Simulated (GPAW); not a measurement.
HfS2:

```
CELL_PARAMETERS angstrom
3.63966 0.00000 0.00000
-1.81983 3.15204 0.00000
0.00000 0.00000 6.05556
ATOMIC_POSITIONS crystal
Hf 0.00000 0.00000 0.00000
S 0.33333 0.66667 0.23605
S 0.66667 0.33333 0.76395
```

The cell is a database's computed one.

* Program: GPAW 26.7.0
* Task: relaxation of cell and atoms
* Functional: PW91
* Dispersion: D4
* Potentials or basis: PAW data sets generated in the run's folder for this functional
* Cutoff: 600 eV
* Basis: pw
* k mesh: 6 × 6 × 3
* Occupations: fermi-dirac, width 0.05 eV
* Spin: no spin polarisation

At the start: pressure 0.3 GPa; volume 23.16 Å³/atom.

Problem. Where does the relaxation end?

Solution. Over 13 steps the energy falls by 2.6 meV/atom and the volume is 22.38 Å³/atom (-3.4 %); space group P-3m1 (No. 164, to 0.05 Å).

Step by step:
| step | energy change (eV) | largest force (eV/Å) | pressure (GPa) | volume (Å³) |
| --- | --- | --- | --- | --- |
| 1 | 0.0000 | 0.2084 | 0.32 | 69.47 |
| 2 | -0.0012 | 0.1618 | 0.09 | 69.52 |
| 3 | -0.0031 | 0.0254 | -0.54 | 69.58 |
| 4 | -0.0034 | 0.0116 | -0.56 | 69.51 |
| 5 | -0.0046 | 0.0292 | -0.36 | 68.88 |
| 6 | -0.0049 | 0.0111 | -0.13 | 68.61 |
| 7 | -0.0051 | 0.0154 | 0.08 | 68.41 |
| 8 | -0.0053 | 0.0368 | 0.23 | 68.23 |
| 9 | -0.0059 | 0.0700 | 0.46 | 67.83 |
| 10 | -0.0067 | 0.0842 | 0.57 | 67.32 |
| 11 | -0.0074 | 0.0587 | 0.40 | 67.00 |
| 12 | -0.0077 | 0.0186 | 0.11 | 67.05 |
| 13 | -0.0078 | 0.0016 | 0.00 | 67.13 |

Final structure:
```yaml
crystal:
  lattice:
    - [3.62759, 0.00000, 0.00002]
    - [-1.81380, 3.14159, -0.00002]
    - [0.00004, -0.00002, 5.89024]
  atoms:
    - { symbol: Hf, position: [0.00000, 0.00000, 0.00000] }
    - { symbol: S, position: [0.33333, 0.66667, 0.24594] }
    - { symbol: S, position: [0.66667, 0.33333, 0.75406] }
```

Caveat: the real-space grid changes only in steps as the cell moves.

Timing: the PW91+D4 cell relaxation behind this (3 atoms in its input) took 5 min of wall time on one thread of Arm Neoverse V2. The host was shared with other jobs, which can slow a run.
